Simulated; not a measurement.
# HfOs: properties at the relaxed cell

The task here is to estimate one member of a computed series from the others.

Computed with an electronic-structure code (DFT PBE, scalar-relativistic, plane waves, PAW, unless a step's input says otherwise).

1 further run of the same task is left out (set aside as unsound or not needed).

## The system as given

Symmetry: Pm-3m, No. 221, cubic system. Conventional cell: a = 3.261 Å, b = 3.261 Å, c = 3.261 Å, α = 90.00°, β = 90.00°, γ = 90.00°. Around Hf (site symmetry m-3m) lie 8 Os at 2.82 Å. Os (site symmetry m-3m) has 8 Hf at 2.82 Å as nearest neighbours.

As a file:

```
CELL_PARAMETERS angstrom
3.26064 0.00000 0.00000
0.00000 3.26064 0.00000
0.00000 0.00000 3.26064
ATOMIC_POSITIONS crystal
Hf 0.00000 0.00000 0.00000
Os 0.50000 0.50000 0.50000
```

This cell was relaxed beforehand with the same method: volume 17.33 Å³/atom, gap on the mesh none (metal).

Set-up of the first run:

input.yaml reads:

```yaml
crystal:
  lattice:
    - [3.2606382364, 0.0, 0.0]
    - [0.0, 3.2606382364, 0.0]
    - [0.0, 0.0, 3.2606382364]
  atoms:
    - { symbol: Hf, position: [0.0, 0.0, 0.0] }
    - { symbol: Os, position: [0.5, 0.5, 0.5] }
basis:
  ecutwfc: 420
kpoints:
  mp_grid: { grid: [14, 14, 14] }
  band_path:
    path:
      - [[0.0, 0.0, 0.0], [0.0, 0.5, 0.0], [0.5, 0.5, 0.0], [0.0, 0.0, 0.0], [0.5, 0.5, 0.5], [0.0, 0.5, 0.0]]
      - [[0.5, 0.5, 0.5], [0.5, 0.5, 0.0]]
    npoints: 14
hamiltonian:
  xc: pbe
scf:
  occupations: { method: gaussian, width: 0.1 }
  n_extra_bands: 6
output:
  forces: true
  stress: true
  eigenvalues: true
  populations: true
  dos: { projected: true, de: 0.02, nscf_kmesh: { grid: [21, 21, 21] } }
  bader: true
```

Command:

```bash
$ dft run input.yaml --threads 1 --pin off --max-ram 2560MiB --backend cpu --events-out ev --progress --plain --runs-dir out
```

Steps of the session up to this table: Electronic structure at the relaxed geometry; Back to the database's cell; Volume × 0.97; The cell scaled to 1.03 of its volume; The cell scaled to 0.94 of its volume; Volume × 1.06; The cell scaled to 0.91 of its volume; Point at V/V0 = 1.10; Point at V/V0 = 0.88.

One table of the session follows, with a row left open; its other results are not shown here.

It belongs to the step «Energy against volume». 

| volume (Å³/atom) | energy above the lowest point (meV/atom) | pressure (GPa) |
| --- | --- | --- |
| 15.253 | 215.7 | 37.09 |
| 15.773 | 114.6 | 25.53 |
| 16.293 | 48.1 | 15.66 |
| 16.813 | ? | ? |
| 17.333 | 0.0 | -0.02 |
| 17.853 | 10.3 | -6.18 |
| 18.373 | 39.1 | -11.47 |
| 19.066 | 101.9 | -17.33 |

Estimate the missing values for volume (Å³/atom) = 16.813.

Worked estimate for «energy above the lowest point (meV/atom)». A straight line through the neighbours (16.293, 48.1) and (17.333, 0.0) gives 48.1 + (0.0 − 48.1) × (16.813 − 16.293) / (17.333 − 16.293) = 24.1; a parabola fitted to 4 rows on both sides gives 11.2.

**Answer.** energy above the lowest point (meV/atom): 11.3; pressure (GPa): 7.21. In «energy above the lowest point (meV/atom)» the line misses by +12.8 and the parabola by -0.1.

To keep in mind: The projections leave out shells that the potentials don't hold, such as empty d states.

Wall times with 2 atoms in the input, where recorded: PBE single point (9 runs), 5.8 to 28 s each on one thread (processor not recorded); PBE cell relaxation, 22 s on one thread of Intel Xeon Platinum 8488C (Sapphire Rapids). The times give a sense of scale, and aren't a controlled comparison. Some hosts were shared, and the program was a development build.
